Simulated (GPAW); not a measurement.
**B6Si and the effect of the volume of the cell**

```xyz
7
Lattice="4.1300 0.0000 0.0000 0.0000 4.1300 0.0000 0.0000 0.0000 4.1300" Properties=species:S:1:pos:R:3 pbc="T T T"
Si    0.0000    0.0000    0.0000
B     2.0650    2.0650    3.2627
B     2.0650    2.0650    0.8673
B     2.0650    3.2627    2.0650
B     3.2627    2.0650    2.0650
B     2.0650    0.8673    2.0650
B     0.8673    2.0650    2.0650
```

Kept alike: task dielectric tensor; functional PBE; k mesh 5 × 5 × 5; occupations fermi-dirac, width 0.001 eV; no spin polarisation. Program: GPAW, GPAW PAW data sets (gpaw-data 1.2.1), cutoff 600 eV. The mesh is that of the run's cell of 7 atoms. No spin-orbit coupling.

| volume of cell, f (times the cell shown) | free energy over the lowest row (meV/atom) |
| --- | --- |
| 0.94 | 38.97 |
| 0.96 | 22.23 |
| 0.98 | 10.43 |
| 1 | 3.14 |
| 1.02 | 0.00 |
| 1.04 | 0.61 |
| 1.06 | 4.74 |

The cell shown is the unstrained one; x, y and z are its Cartesian axes; atoms keep their fractions.

The free energy is lowest at 1.02, and 38.97 meV an atom higher at 0.94.

Timing: 7 timed runs behind this (inputs of 7 atoms) took 57 to 65 s of wall time each (median 61 s), on one thread of AMD EPYC 9R45 (Zen 5). The hosts were shared with other jobs.
